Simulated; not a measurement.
The system is Ba2NCl.

```xyz
4
Lattice="2.0661 1.1929 7.6479 -2.0661 1.1929 7.6479 0.0000 -2.3858 7.6479" Properties=species:S:1:pos:R:3 pbc="T T T"
Ba    0.0000    0.0000   17.6333
Ba    0.0000    0.0000    5.3105
Cl    0.0000    0.0000    0.0000
N     0.0000    0.0000   11.4719
```

The cell comes from a database or a generator and needn't be the stable form of this composition.

```yaml
Program: an electronic-structure code
Task: single point
Functional: PBE
Potentials_or_basis: built-in PAW
Cutoff: "420 eV (not typed: the program's choice for these potentials)"
k_mesh: 8 × 8 × 8
Occupations: fermi-dirac, width 0.05 eV
Spin: no spin polarisation
```

On this cell: pressure -0.2 GPa; largest force 0.125 eV/Å; band gap on the k mesh 1.09 eV, direct.

The same run follows on a disturbed copy (atoms moved at random, drawn with an rms of 0.05 Å):

```xyz
4
Lattice="2.0661 1.1929 7.6479 -2.0661 1.1929 7.6479 0.0000 -2.3858 7.6479" Properties=species:S:1:pos:R:3 pbc="T T T"
Ba   -0.0200   -0.0364   17.6177
Ba    0.0245   -0.0193    5.2866
Cl    0.0230   -0.0204   -0.0285
N    -0.0181   -0.0420   11.5104
```

Q: What does the disturbed cell give?

A: The energy moves by +2.9 meV/atom; pressure -0.1 GPa; largest force 0.350 eV/Å; band gap on the k mesh 1.05 eV, direct.

Forces on the atoms (eV/Å):
```
Ba   0.045  0.019  0.193
Ba  -0.047 -0.020  0.044
Cl  -0.029 -0.014  0.110
N    0.031  0.015 -0.348
```

Stress tensor (GPa, compression positive):
```
-0.13  0.08 -0.13
 0.08 -0.18 -0.05
-0.13 -0.05 -0.12
```

Caveats: spin-orbit coupling is left out, which moves the levels of the heavy elements.

A k mesh can miss the band edges.

Timing: of two timed runs behind this (PBE single point; inputs of 4 atoms), the shorter took 7 s of wall time and the longer 33 s, on 2 threads of Intel Xeon at 2.7 GHz. Launch command: `dft run input.yaml --threads 2 --pin off --max-ram 5120MiB --backend cpu --events-out ev --progress --plain --runs-dir out`. The hosts were shared, and the program was a development build.
